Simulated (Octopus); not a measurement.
# HfS in Octopus: convergence with order

Input of the first run (order 2); the others differ in this setting and in those tied to it:

inp

```
CalculationMode = gs
UnitsOutput = eV_Angstrom
PeriodicDimensions = 3
ExperimentalFeatures = yes
PseudopotentialSet = pseudodojo_pbe
%Species
 "Hf" | species_pseudo | hubbard_l | 2 | hubbard_u | 6.2*eV
%
%LatticeParameters
 1*angstrom | 1*angstrom | 1*angstrom
%
%LatticeVectors
 3.3851959966 | 0 | 0
 -1.6925979983 | 2.9316657298 | 0
 0 | 0 | 3.42923596
%
%ReducedCoordinates
 "Hf" | 0 | 0 | 0
 "S" | 0.6666666667 | 0.3333333333 | 0.5
%
%Spacing
 0.16925980*angstrom | 0.16925980*angstrom | 0.17146180*angstrom
%
DerivativesOrder = 2
%KPointsGrid
 6 | 6 | 6
%
KPointsUseSymmetries = yes
XCFunctional = lda_x + lda_c_pw_mod
DFTULevel = dft_u_empirical
AOTruncation = ao_box
SmearingFunction = fermi_dirac
Smearing = 0.05*eV
ExtraStates = 8
Eigensolver = chebyshev_filter
ConvRelDens = 1e-6
MaximumIter = 120
%Output
 occ_matrices
%
```

Potentials or basis: pseudodojo_pbe (PseudoDojo 0.5, PBE).

Launch:

```bash
$ OMP_NUM_THREADS=1 octopus > out.log
```

The cell comes from a database or a generator and needn't be the stable form of this composition.

Hardware: 1 thread of Arm Neoverse V1 (shared host).

Question: The values tried are 2, 3, 4, 6, 8, 10, loosest first. From which on does the energy stay within 1 meV/atom of the tightest run that finished?

Answer: From 8 on.

```
order  energy less the tightest run, at zero smearing (meV/atom)  SCF cycles  CPU time (s)  peak memory (GiB)
    2                                                    -400.30          13            69               0.18
    3                                                     -60.19          14            89                0.2
    4                                                     -14.71          14            96               0.22
    6                                                      -1.88          15           110               0.27
    8                                                      -0.33          16           130               0.32
   10                                                       0.00          15           140               0.37
```

The tightest run that finished is the yardstick and may itself not be fully converged.

Caveat, for the tightest run too: U acts on the potentials' truncated atomic orbitals, so values differ from other programs' at the same U, and they weren't checked against one; U without spin polarisation on a metal has little footing. Spin-orbit coupling is left out, which matters for the levels of Hf.
